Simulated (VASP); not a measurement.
Crystal: SrBi2O6.

```xyz
9
Lattice="5.5406 0.0000 0.0000 -2.7703 4.7983 0.0000 0.0000 0.0000 5.3400" Properties=species:S:1:pos:R:3 pbc="T T T"
Bi    2.7703    1.5994    2.6700
Bi    0.0000    3.1989    2.6700
Sr    0.0000    0.0000    0.0000
O     1.7392    3.0124    3.8640
O     2.0622    0.0000    3.8640
O    -1.0311    1.7859    3.8640
O     1.0311    1.7859    1.4760
O    -1.7392    3.0124    1.4760
O     3.4784    0.0000    1.4760
```

* Program: VASP 6.6.1
* Task: single point
* Functional: PBE
* Potentials or basis: VASP PAW PBE potentials, release 64 (Bi_d, Sr_sv, O)
* Cutoff: 520 eV
* k mesh: 6 × 6 × 5
* Occupations: fermi-dirac, width 0.05 eV
* Spin: no spin polarisation

On this cell: pressure 5.6 GPa; largest force 0.164 eV/Å; band gap on the k mesh 1.43 eV, indirect (least direct gap 1.67 eV).

The same run follows on a disturbed copy (atoms moved at random, drawn with an rms of 0.05 Å):

```
Bi Sr O
1.0
     5.54060    0.00000    0.00000
    -2.77030    4.79830    0.00000
     0.00000    0.00000    5.34000
Bi Sr O
2 1 6
Direct
  0.66482 0.33018 0.50773
  0.33318 0.65508 0.49136
  0.99987 0.00370 0.00367
  0.63101 0.63039 0.72228
  0.38629 0.01496 0.71889
  0.99094 0.36168 0.72755
  0.36516 0.37491 0.27921
  0.99614 0.62500 0.27631
  0.63253 0.00705 0.27296
```

Problem. What does the disturbed cell give?

Solution. The energy moves by +28.9 meV/atom; pressure 6.5 GPa; largest force 2.469 eV/Å; band gap on the k mesh 1.40 eV, indirect (least direct gap 1.58 eV).

Forces on the atoms (eV/Å):
```
Bi   0.606  0.616 -1.069
Bi  -1.298  1.801  1.082
Sr   0.120 -0.138 -0.131
O   -0.133  0.229  0.137
O   -0.728 -1.707  0.736
O    0.706  0.593 -0.178
O    0.849 -1.043 -0.784
O   -0.017  0.109  0.107
O   -0.104 -0.460  0.100
```

Stress tensor (GPa, compression positive):
```
 7.52 -1.07 -0.75
-1.07  7.20  0.62
-0.75  0.62  4.87
```

Caveats: spin-orbit coupling is left out, which as a rule narrows the gap of such compounds by several tenths of an eV; an odd mesh through Γ misses points on the zone boundary, where band edges often lie.

Cost: of two timed runs behind this (PBE single point; inputs of 9 atoms), the shorter took 3.2 min of wall time and the longer 11 min, on one MPI rank of Intel Xeon Platinum 8259CL (Skylake/Cascade Lake). Launch command: `mpirun -np 1 vasp_std > vasp.out`. The hosts were shared with other jobs, which can slow a run.
